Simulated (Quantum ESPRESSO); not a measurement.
Crystal: TlBr.

```
CELL_PARAMETERS angstrom
3.98000 0.00000 0.00000
0.00000 3.98000 0.00000
0.00000 0.00000 3.98000
ATOMIC_POSITIONS crystal
Tl 0.00000 0.00000 0.00000
Br 0.50000 0.50000 0.50000
```

Base run:

- Program: Quantum ESPRESSO 7.5
- Functional: PBEsol
- Potentials or basis: PseudoDojo 0.4.1 SR PBEsol standard
- Cutoff: 844 eV
- Density cutoff: 3374 eV
- k mesh: 6 × 6 × 6, shifted
- Occupations: fermi-dirac, width 0.05 eV
- Spin: no spin polarisation

Its results: pressure -1.2 GPa; electronic dielectric tensor (diagonal) 6.20.

The run is repeated on the same cell with these changes: k mesh from 6 × 6 × 6, shifted to 2 × 2 × 2, shifted. What comes out?

Pressure -1.9 GPa; electronic dielectric tensor (diagonal) 4.66.

Caveats: some runs use coarse meshes.

Run times: of two timed runs behind this (inputs of 2 atoms), the shorter needed 23 s of wall time and the longer 2.7 min, on one thread of Intel Xeon at 2.5 GHz (Skylake/Cascade Lake). The hosts were shared, so the times are rough.
